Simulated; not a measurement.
**SiP2O7 — 17O NMR of the central transition**

Cell: a Materials Project structure (computed, not necessarily an observed phase), taken as it stands.

Space group Pa-3 (No. 205); a = 7.7337 Å.

```
site  Wyckoff  site symmetry       x       y       z
  Si       4a           .-3.  0.0000  0.0000  0.0000
   P       8c            .3.  0.6190  0.8810  0.1190
 O13      24d              1  0.9391  0.1952  0.1012
 O25       4b           .-3.  0.5000  0.5000  0.5000
```

One atom of each set is listed.

Computed with an electronic-structure code: DFT, r2SCAN, plane waves and PAW, scalar-relativistic, 500 eV cutoff, Γ-centred 3×3×3 k-points, Fermi–Dirac smearing 0.02 eV.

17O has I = 5/2 and Q = -25.58 mb (Pyykkö 2018); at 23.5 T its Larmor frequency is ν₀ = 135.7 MHz. Only the quadrupole interaction is simulated: positions count from each site's isotropic chemical shift, and J coupling is left out, as are shift anisotropy and dipolar coupling, which fast spinning averages.

Simulated pattern of one O site (fast magic-angle spinning, Gaussian broadening 0.1 kHz):

offset (kHz), height and a bar:
```
   -8.080          0 
   -7.834          0 
   -7.588          6 ##
   -7.342          6 ##
   -7.096          5 ##
   -6.850          6 ##
   -6.604          6 ##
   -6.358          6 ##
   -6.112          7 ##
   -5.866          7 ##
   -5.620          7 ##
   -5.374          7 ##
   -5.128         20 ######
   -4.882         60 ##################
   -4.636         88 ##########################
   -4.390         61 ##################
   -4.144         51 ###############
   -3.898         46 ##############
   -3.652         44 #############
   -3.406         43 #############
   -3.160         43 #############
   -2.914         43 #############
   -2.668         44 #############
   -2.422         46 ##############
   -2.176         50 ###############
   -1.930         56 #################
   -1.684         66 ####################
   -1.438        100 ##############################
   -1.192         86 ##########################
   -0.946         53 ################
   -0.700          1 
   -0.454          0
```

**Question.** Which |C_Q| and η does the pattern imply?

**Answer.** The pattern spans 6.88 kHz before broadening and its centre of gravity is at -3.11 kHz, which fixes P_Q; the places of the horns and steps fix η. That gives P_Q = 8.38 MHz, |C_Q| = 8.37 MHz and η = 0.11, the values that the calculation gives site O13 (1 P at 1.51 Å, 1 Si at 1.76 Å, angle 159°). The other sites have |C_Q| = 10.4 MHz. The sign of C_Q can't be read from the pattern.

At O13 V_zz points along the line of its two bonds (within 5°).

At this cell the r2SCAN pressure is -6 GPa, so with r2SCAN the cell would shrink if it were relaxed. The entry's cell may itself be off. The largest force is 0.3 eV/Å, so the atoms aren't at the calculated equilibrium and relaxing them would move these values.

Hardware: 1 thread of Arm Neoverse V1 (aarch64; 8 cores open to the job, memory cap 2.5 GiB, no GPU), a shared host with a load of 0.7 a core. Wall time 84 s, CPU time 84 s, peak memory 1.7 GiB.
